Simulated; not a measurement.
# InAs under changes of volume

One of the cells (27.489 Å³/atom); the others are scaled copies at fixed shape and fractional positions:

```
CELL_PARAMETERS angstrom
0.00000 3.01800 3.01800
3.01800 0.00000 3.01800
3.01800 3.01800 0.00000
ATOMIC_POSITIONS crystal
In 0.00000 0.00000 0.00000
As 0.75000 0.75000 0.75000
```

```yaml
Program: an electronic-structure code
Functional: r2SCAN
Potentials_or_basis: all-electron LAPW, scalar-relativistic
Cutoff: 283 eV (chosen from the basis error)
Basis_error_allowed: 0.001 eV/atom
k_mesh: 8 × 8 × 8
Occupations: fermi-dirac, width 0.05 eV
Spin: no spin polarisation
```

```csv
volume (Å³/atom),energy over the lowest point (meV/atom),pressure (GPa),gap on the mesh (eV)
25.840,53.50,7.1,0.63
26.389,32.31,5.3,0.51
26.939,16.94,3.7,0.40
27.489,?,?,?
28.039,1.32,1.0,0.18
28.588,0.00,-0.2,none
29.138,2.35,-1.2,none
```

Q: What does the run at 27.489 Å³/atom give?

A: Energy over the lowest point 6.79 meV/atom; pressure 2.3 GPa; gap on the mesh 0.28 eV.

Worked out: A Birch-Murnaghan fit of order 3 (a polynomial in V^(-2/3)) to the other rows has its minimum at 28.50 Å³/atom with B0 = V·E''(V) = 57 GPa and B' = 5.0. It gives 6.80 meV/atom at 27.489 Å³/atom, against the run's 6.79, and -dE/dV = 2.2 GPa, against 2.3.

Energies are extrapolated to zero smearing.

Caveats: spin-orbit coupling is left out, which moves the levels of the heavy elements (some runs).

A gap of «none» marks a metal or a gap under the smearing width.

Timing: 7 timed runs behind this (r2SCAN single point; inputs of 2 atoms) took 42 to 50 s of wall time each (median 45 s), on one thread of Intel Xeon at 2.5 GHz (Skylake/Cascade Lake). Launch command: `dft run input.yaml --threads 1 --pin off --max-ram 3072MiB --backend cpu --events-out ev --progress --plain --runs-dir out`. The hosts were shared, and the program was a development build.
